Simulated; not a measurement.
# Stationary points along a deformation path in Li2PdO2

Computed with DFT PBEsol, scalar-relativistic, plane waves, PAW. The runs took a 420 eV cutoff, a Γ-centred 12×12×12 mesh and Gaussian smearing (0.05 eV). No spin polarisation. Energies are free energies at this smearing, counted from the undisturbed cell; pressure is positive in compression.

Reference structure (as given, not relaxed at this level; it stands at 4.0 GPa, and it needn't be the usual structure):

```
Li Pd O
1.0
    -1.48750    1.87000    4.67700
     1.48750   -1.87000    4.67700
     1.48750    1.87000   -4.67700
Li Pd O
2 1 2
Direct
  0.26500 0.26500 0.00000
  0.73500 0.73500 0.00000
  0.00000 0.00000 0.00000
  0.14300 0.64300 0.50000
  0.85700 0.35700 0.50000
```

At fixed volume and fractional coordinates, lengths along (0.000, 0.000, 1.000) are scaled against those across it; ρ is that ratio over its starting value. V = 10.408 Å³/atom. Δσ is the stress along the axis less the mean stress across it (compression positive).

| ρ | ΔE (meV/atom) | Δσ (GPa) | space group |
| --- | --- | --- | --- |
| 0.850 | 105.2 | 28.59 | Immm |
| 0.920 | 31.4 | 14.89 | Immm |
| 0.960 | 9.9 | 8.48 | Immm |
| 1.000 | 0.0 | 2.81 | Immm |
| 1.100 | 14.1 | -9.54 | Immm |
| 1.200 | 71.8 | -21.31 | Immm |

Task: How does the stress give the slope of the energy, and where is the energy stationary?

Result: Along the path d ln(length) is 2/3 d ln ρ on the axis and −1/3 d ln ρ across it, so dE/d ln ρ = −(2/3) V Δσ: the energy falls with ρ where Δσ is positive. Δσ vanishes or changes sign between ρ = 1.000 and 1.100, a minimum (near 1.02 by linear interpolation). Pairs of stationary points between two samples would go unseen, and could change a minimum read from distant neighbours into a maximum.

Task: Integrate that slope from ρ = 1 to 1.200 by the trapezoid rule.

Result: With V/N in Å³ and 1 eV/Å³ = 160.2 GPa the slopes at ρ = 1.000, 1.100, 1.200 are -122, 413, 923 meV/atom per unit of ln ρ. The steps add 13.9 + 58.1 = 72.0 meV/atom, against 71.8 from the energies; the trapezoid rule misses the curvature of the slope within each step.

Forces appear on the atoms along this scan, and letting them relax would lower the energy and soften the response.

Time and hardware: 6 of the runs behind this (PBEsol single point; inputs of 5 atoms) needed 13 to 14 s of wall time each (median 13 s), on one thread (processor not recorded). The program was a development build.
